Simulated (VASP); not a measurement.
Write the native input for VASP 6.6.1 that does the following.

```
Task                   : single point
Functional             : PBE
Potentials or basis    : VASP PAW PBE potentials, release 64 (K_sv, P)
Cutoff                 : 520 eV
k mesh                 : 4 × 4 × 4
Occupations            : gaussian, width 0.1 eV
Spin                   : no spin polarisation
Dipole correction      : no
Further INCAR settings : ALGO = Fast; EDIFF = 1e-06; NBANDS = 44
```

The structure of K2P3 lies in POSCAR:

```
K2P3
1.0
    0.0000000000      4.6771070000      7.1301040000
    4.2998210000      0.0000000000      7.1301040000
    4.2998210000      4.6771070000      0.0000000000
K P
4 6
Direct
    0.7500000000      0.7500000000      0.7500000000
    0.2500000000      0.2500000000      0.2500000000
    0.2728190000      0.7271810000      0.2728190000
    0.7271810000      0.2728190000      0.7271810000
    0.1407450000      0.7084500000      0.8592550000
    0.2915500000      0.8592550000      0.7084500000
    0.8592550000      0.2915500000      0.1407450000
    0.7084500000      0.1407450000      0.2915500000
    0.8484960000      0.8484960000      0.1515040000
    0.1515040000      0.1515040000      0.8484960000
```

The cell comes from a database or a generator and needn't be the stable form of this composition.

The input as run:

INCAR

```
PREC = Accurate ; ENCUT = 520
EDIFF = 1E-6 ; ISMEAR = 0
SIGMA = 0.1 ; LREAL = False
LASPH = True ; NELM = 100
ALGO = Fast ; ISIF = 2
LWAVE = False ; LCHARG = False
GGA = PE ; NBANDS = 44
```

KPOINTS

```
Automatic mesh
0
Gamma
  4 4 4
```

Potentials or basis: VASP PAW PBE potentials, release 64 (K_sv, P).

The run is started by

```console
$ cat potpaw_PBE.64/K_sv/POTCAR potpaw_PBE.64/P/POTCAR > POTCAR
$ mpirun -np 1 vasp_std > vasp.out
```

It gave:

```
Pressure               : 1.1 GPa
Largest force          : 0.242 eV/Å
Band gap on the k mesh : 0.72 eV, direct
```

Run time: 6.3 min on 1 thread of Intel(R) Xeon(R) Platinum 8488C (Sapphire Rapids), with other jobs on the host, peak memory 0.55 GiB.
